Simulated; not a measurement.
# Band structure of ThH2

```
Th H
1.0
    -2.05000    2.05000    2.51500
     2.05000   -2.05000    2.51500
     2.05000    2.05000   -2.51500
Th H
1 2
Direct
  0.00000 0.00000 0.00000
  0.75000 0.25000 0.50000
  0.25000 0.75000 0.50000
```

Atoms are numbered in the order listed.

The geometry is COD entry 2310939, unchecked; take it as a test cell.

All numbers below come from an electronic-structure code, DFT, PBE, all-electron LAPW, Dirac equation with spin-orbit coupling.

Numerical set-up: a Γ-centred 9×9×9 k mesh, Fermi–Dirac smearing of 0.02 eV, basis error target 1 meV/atom, no spin polarisation.

Points in fractions of the reciprocal vectors of this cell: Γ (0, 0, 0), X (0, 0, 0.5), P (0.25, 0.25, 0.25), N (0, 0.5, 0), M (0.5, 0.5, -0.5), S (0.416, 0.584, -0.416), S0 (-0.416, 0.416, 0.416). The path joins them by straight lines in the order Γ–X–P–N–Γ–M–S–S0–Γ; legs that retrace an earlier one aren't tabulated. Energies are in eV from the Fermi level.

Task: List the levels at N between -5 and 1 eV.

Result: -3.41 (×2), -0.48 (×2), 0.63 (×2).

Task: List the levels at X between -5 and 1 eV.

Result: -3.50 (×2), -2.89 (×2).

Task: List the levels at P between -5 and 1 eV.

Result: -4.92 (×2), -4.20 (×2), -1.12 (×2), 0.43 (×2).

Task: What is the band gap?

Result: None at this level of theory (metallic, semimetallic, or a small gap that the functional closes).

The run behind this (3 atoms in its input) took 1.8 min of wall time on one thread of Arm Neoverse V2, with a peak memory of 0.5 GiB. Command: `dft run input.yaml --threads 1 --pin off --max-ram 4096MiB --backend cpu --events-out ev --progress --plain --runs-dir out`. The host was shared, and the program was a development build.
